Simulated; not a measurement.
Simulated. Plane-wave DFT: an element X is put into a periodic supercell of the crystal below and the atoms relax. X is one of the candidates, and is told by the neutral defect's formation energy over the elements (uncorrected), its moments where the run had spin, and its relaxed neighbours, eight at most.

```
cell
1.0
     0.0000    2.7192    2.7192
     2.7192    0.0000    2.7192
     2.7192    2.7192    0.0000
Ga P
1 1
Direct
  0.0000 0.0000 0.0000
  0.2500 0.2500 0.2500
```

host atoms in supercell: 32
functional: PBEsol
wave cutoff: 420 eV
k mesh: 2, 2, 2
k shift: 0.5, 0.5, 0.5 mesh steps
gaussian smearing: 0.02 eV
start displacement: 0 angstrom
electrons started on: no chosen atoms
candidate elements: C, O, Mn, Fe, Cu, Bi
found formation energy: 2.807 eV
found largest move from host sites: 0.331 angstrom

```
supercell vector  supercell times a (host cell vectors)  supercell times b (host cell vectors)  supercell times c (host cell vectors)
               A                                      1                                     -3                                      1
               B                                      1                                      1                                     -3
               C                                      1                                      1                                      1
```

```csv
change element,change kind,change place a (host cell vectors),change place b (host cell vectors),change place c (host cell vectors)
X,on Ga,1,0,0
```

```csv
found neighbour element,found neighbour distance (angstrom)
P,2.685
P,2.685
P,2.685
P,2.685
```

Question: Which element is X?

Answer: Bi.

Caveats: the atoms kept the symmetry of the start, so a distorted state could lie lower; the supercell is small.

Run times: 4 timed runs behind this (inputs of 2 to 32 atoms) took 1.1 to 24 s of wall time each, on 8 threads of Arm Neoverse V2. Among them: PBEsol cell relaxation (2 atoms), 1.3 s; PBEsol single point (32 atoms), 6 s; PBEsol relaxation (32 atoms), 24 s. Launch command: `dft run input.yaml --threads 8 --pin off --max-ram 16384MiB --backend cpu --events-out ev --progress --plain --runs-dir out`. Each time covers all that its run computed. The machines were shared, and the program was a development build.
